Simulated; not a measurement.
**A run on InGaP2 that went wrong**

Intended: InGaP2, r2SCAN, plane waves and PAW. The input:

```yaml
crystal:
  lattice:
    - [2.0273717651, 1.1705036343, 6.6343427726]
    - [-2.0273717651, 1.1705036343, 6.6343427726]
    - [0.0, -2.3410072687, 6.6343427726]
  atoms:
    - { symbol: In, position: [0.500247, 0.500247, 0.500247] }
    - { symbol: Ga, position: [0.000219, 0.000219, 0.000219] }
    - { symbol: P, position: [0.629958, 0.629958, 0.629958] }
basis:
  ecutwfc: 500
kpoints:
  mp_grid: { grid: [12, 12, 12] }
hamiltonian:
  xc: r2scan
scf:
  occupations: { method: fixed }
output:
  forces: true
  stress: true
  eigenvalues: true
```

Command:

```bash
dft run input.yaml --threads 1 --pin off --max-ram 2560MiB --backend cpu --events-out ev --progress --plain --runs-dir out
```

Output, shortened:

```text
Error: inconsistent input (scf.occupations.method, magnetization): a σ = 0 step fill (method: fixed, or a smearing width below the step floor) cannot realise an odd electron count (31) without a locked total moment — the per-k integer fill puts the same N_el/2 bands in each spin channel …
```

Question: Which fault does the input hold?
A. An atom left out of the cell, with fixed occupations
B. Too few SCF iterations allowed
C. A Hubbard U on a species that isn't in the cell
D. An unconverged density accepted at the iteration limit
E. Plain mixing at a large step in a long cell

Answer: A. The atom list is one short of the formula. What is left is another system, which needn't have the even electron count and the gap that fixed occupations assume. The cure is the whole cell.

The change to the input:

```diff
 crystal:
   atoms:
+    - { symbol: P, position: [0.119575, 0.119575, 0.119575] }
 scf:
-  occupations: { method: fixed }
+  occupations: { method: gaussian, width: 0.02 }
```

The mended run converges, with a pressure of -1.94 GPa, a largest force of 0.049 eV/Å, a gap on the mesh of 0.95 eV.

The mended run took 91 s on 1 thread of Oxide Virtual Turin-like Processor (Zen 5) (shared host), peak memory 0.84 GiB.